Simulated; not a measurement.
## YGa₂: pressure against volume per atom

All results are calculated. Periodic Kohn-Sham DFT of a crystal at fixed atoms; pressure and stress are positive in compression; the energy is the free energy less that of spherical unpolarised free atoms; site moments are those in the method's own spheres, positive along +z.

Cell of the first row (space group P6/mmm, No. 191):
```
cell vectors (Å)
   4.1250     0.0000     0.0000
  -2.0625     3.5724     0.0000
   0.0000     0.0000     4.0281
atoms (fractions of the cell vectors)
Y   0.00000  0.00000  0.00000
Ga  0.33333  0.66667  0.50000
Ga  0.66667  0.33333  0.50000
```

Settings of every row: method all-electron PAW; functional LDA; relativity scalar; k mesh 11x11x10; filling fermi-dirac; smearing width 0.03 eV; nucleus gaussian.

Atom start moment: 0 on all atoms.

```
row  volume per atom (Å³)  pressure (GPa)
  1                19.786          -0.976
  2                20.628           -4.34
  3                21.049          -5.744
  4                 21.26               ?
  5                21.891          -8.098
```

Question: what pressure should row 4 give?

Worked fit of pressure. Take u = (V_r/V)^(2/3) − 1 with V_r = 20.838 Å³ an atom, which is twice the finite (Eulerian) strain; such expansions in the strain, on which the Birch-Murnaghan equation of state is built, carry the rest volume and the bulk modulus. The shown rows have u = 0.03514, 0.00678, -0.00669, -0.03233. Least squares give pressure = −5.0618 + 104.61 × u + 331.45 × u² GPa; a straight line predicts inner rows, each left out in turn, worse (root mean square 0.25 against 0.0057 GPa). The rows lie off it by 0.001, -0.003, 0.003, -0.001. The withheld row has u = -0.01328, so the fit gives −5.0618 + 104.61 × (-0.01328) + 331.45 × (-0.01328)² = -6.393 GPa.

The calculation gave -6.387 GPa. The fit lies 0.006 GPa (0.084 % of the column's range) below it; its largest miss of a shown row is 0.003 GPa.

Timing: 5 timed runs behind this (inputs of 3 atoms) took 18 to 30 s of wall time each (median 18 s), on one thread of Arm Neoverse V2. Launch command: `dft run input.yaml --threads 1 --pin off --max-ram 4096MiB --backend cpu --events-out ev --progress --plain --runs-dir out`. The hosts were shared, so the times are rough. The program was a development build.
